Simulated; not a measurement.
NbInS2 (P-6m2): electronic heat capacity and spin susceptibility from the density of states

The calculation used DFT r2SCAN, scalar-relativistic, plane waves, PAW.

Settings: cutoff 500 eV, Γ-centred mesh 15×15×6 on the computed 4-atom cell, Gaussian smearing of 0.10 eV; no spin polarisation.

Relaxed cell: P-6m2, a = 3.323 Å, b = 3.323 Å, c = 8.712 Å, α = 90.00°, β = 90.00°, γ = 120.00°, 4 atoms in the primitive cell. Whether it is the stable form of this composition wasn't checked.

The density of states at the Fermi level is 1.657 states/eV in the cell of 4 atoms (1 formula unit; both spins, tetrahedra on a 23×23×9 mesh).

Question: What Sommerfeld coefficient and Pauli susceptibility does this give?

Answer: Per formula unit N(E_F) = 1.657 states/eV. γ = (π²/3) k_B² N(E_F) N_A = 2.357 mJ/(mol K²) per state/eV, so γ = 3.9 mJ/(mol K²), a mole of formula units. χ_P = μ_B² N(E_F) N_A = 3.23×10⁻⁵ emu/mol per state/eV gives 5.4×10⁻⁵ emu/mol. This is the bare band result: a measured γ of the same phase is as a rule larger by a factor 1 + λ from phonons and spin fluctuations, the spin part of χ is larger by the Stoner factor, and a measured χ also holds orbital and core terms. N(E_F) at one energy is sensitive to the mesh where the density of states has sharp peaks.

Cost: 1 run of about 3.3 core-minutes, on Arm Neoverse V1 (shared hosts).